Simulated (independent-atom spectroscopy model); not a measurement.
Electron backscattering and penetration of NaAsS₂

Material: NaAsS₂, density 2.909 g/cm³ (from a cell in the Crystallography Open Database). Monte Carlo simulation with 6000 electron tracks, free-atom Dirac elastic cross sections and the Joy-Luo stopping power; no straggling, secondaries or channelling.

Beam tilt 70° from the normal.

```
beam (keV)  backscatter coefficient  mean exit energy / beam energy  depth holding 99 % of tracks (nm)  median deposition depth (nm)  radius holding 90 % of exits (nm)
         2                     0.52                            0.74                                 64                            13                                 44
         3                     0.53                            0.76                                120                            27                                 80
        30                     0.56                            0.81                               5300                          1400                               3400
```

Run: 0.82 s of CPU time on 1 thread of Intel(R) Xeon(R) Processor @ 2.60GHz (shared host), peak memory 0.87 GiB.
